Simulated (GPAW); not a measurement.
Runs of GPAW 26.7.0 on SrFeO3. It takes space group Pm-3m (No. 221, cubic). Conventional cell: a = 3.829 Å, b = 3.829 Å, c = 3.829 Å, α = 90.00°, β = 90.00°, γ = 90.00°. Around Sr (site symmetry m-3m) lie 12 O at 2.71 Å. Fe (site symmetry m-3m) is surrounded by 6 O at 1.91 Å. Around O (site symmetry 4/mmm) lie 2 Fe at 1.91 Å. The cell is a database's computed one.

```csv
level,potentials or basis,pressure (GPa),moment (μB)
LDA,"the program's PAW data sets (release 1.2.1) made for this functional, pw",-11.8,(b)
r2SCAN,"GPAW PAW data sets (gpaw-data 1.2.1), pw",1.0,(c)
revPBE,"the program's PAW data sets (release 1.2.1) made for this functional, pw",6.4,3.10
RPBE,"the program's PAW data sets (release 1.2.1) made for this functional, pw",7.9,3.11
PBEsol,"PAW data sets generated in the run's folder for this functional, pw",(a),3.10
```

Alike in all rows: task band structure; spin collinear, ferromagnetic start; cell as given; k mesh 5 × 5 × 5; cutoff (eV) 800; smearing fermi-dirac 0.05 eV.

**Question.** Estimate the missing entries.

**Answer.** (a) -4.7; (b) 3.09; (c) 3.80.

Caveats: a cell with one magnetic atom can't hold antiferromagnetic order, which such compounds often take; the PAW data sets were made with another functional, which shifts forces and pressure a little (some runs).

Runs at the PBE level aren't shown here.

Wall-clock times with 5 atoms in the input: LDA band structure, 2.3 min; PBEsol band structure, 2.4 min; revPBE band structure, 2.4 min; RPBE band structure, 2.5 min; r2SCAN band structure, 5.6 min. They ran on one thread of Arm Neoverse V2. Each time covers all that its run computed. The hosts were shared, so the times are rough.
